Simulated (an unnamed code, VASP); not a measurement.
## AlNi3 in VASP and in the unnamed code

```xyz
4
Lattice="0.0000 2.8019 2.8019 2.8019 0.0000 2.8019 2.8019 2.8019 0.0000" Properties=species:S:1:pos:R:3 pbc="T T T"
Al    2.8019    2.8019    2.8019
Ni    1.4009    1.4009    1.4009
Ni    0.0000    0.0000    0.0000
Ni    4.2028    4.2028    4.2028
```

Alike in both runs: task relaxation of cell and atoms; functional PBEsol; k mesh 2 × 2 × 2; occupations gaussian, width 0.1 eV; no spin polarisation.

|  | VASP | unnamed code |
| --- | --- | --- |
| version | VASP 6.6.1 | unnamed code |
| potentials or method | VASP PAW PBE potentials, release 64 (Al, Ni) | scalar-relativistic, plane waves, PAW |
| plane-wave cutoff (eV) | 600 | 420 |
| valence electrons in the cell | 33 | 57 |

|  | VASP | unnamed code | unnamed code less VASP |
| --- | --- | --- | --- |
| gap on the k mesh at the Fermi level, each at its own relaxed structure (eV) | none | none | - |
| relaxed volume (Å³/atom) | 10.95 | 10.95 | +0.003 |
| relaxed cell length with the largest relative difference (Å) | 3.957 | 3.957 | +0.0004 |

A gap of «none» marks a metal or a gap that the smearing closes. The two sets of potentials don't hold the same shells in valence.

Caveats: the k mesh is coarse (spacing up to 0.97 Å⁻¹), so the values aren't converged; the PAW data sets were made with another functional, which shifts forces and pressure a little (VASP). Spin polarisation is off, so any magnetic state and its effect on volume and gap are missing.

Run times:

|  | VASP | unnamed code |
| --- | --- | --- |
| wall time | not given | 2.3 s |
| run on | 1 core | 1 thread |
| processor | Intel Xeon Platinum 8259CL (Skylake/Cascade Lake) | Intel Xeon 6975P-C (Granite Rapids) |
| launch command | `mpirun -np 1 vasp_std > vasp.out` | `dft run input.yaml --threads 1 --pin off --max-ram 2560MiB --backend cpu --events-out ev --progress --plain --runs-dir out` |

Each time is that of a single run on a host shared with other jobs, which can slow it. The unnamed code's time covers its whole relaxation, of 4 steps. The unnamed code was a development build. These times show the scale of the cost.
